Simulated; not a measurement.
# MoS2: the effect of functional

The system is MoS2.

```
CELL_PARAMETERS angstrom
1.61660 0.93334 6.23493
-1.61660 0.93334 6.23493
0.00000 -1.86668 6.23493
ATOMIC_POSITIONS crystal
Mo 0.00000 0.00000 0.00000
S 0.25000 0.25000 0.25000
S 0.75000 0.75000 0.75000
```

Measurements of this composition are mostly on another form, of space group No. 194.

The cell isn't the ideal one: volume scaled by 1.06.

Alike in all runs:

| Quantity | Value |
| --- | --- |
| Program | unnamed code |
| Task | single point |
| Potentials or basis | all-electron LAPW, scalar-relativistic |
| Cutoff | 236 eV (chosen from the basis error) |
| Basis error allowed | 0.002 eV/atom |
| k mesh | 10 × 10 × 10 |
| Occupations | fermi-dirac, width 0.05 eV |
| Spin | no spin polarisation |

```tsv
functional	pressure (GPa)	largest force (eV/Å)
LDA	-7.7	0.37
PBEsol	?	?
r2SCAN	-1.8	0.19
```

What does the run with functional PBEsol give?

Pressure -5.2 GPa; largest force 0.21 eV/Å.

Caveats: the cell's inner coordinates are idealised or old, which leaves forces on the atoms.

Wall times with 3 atoms in the input: LDA single point, 25 s; PBEsol single point, 26 s; r2SCAN single point, 29 s. They ran on 2 threads of Arm Neoverse V1. This isn't a like-for-like benchmark. The hosts were shared with other jobs. The program was a development build.
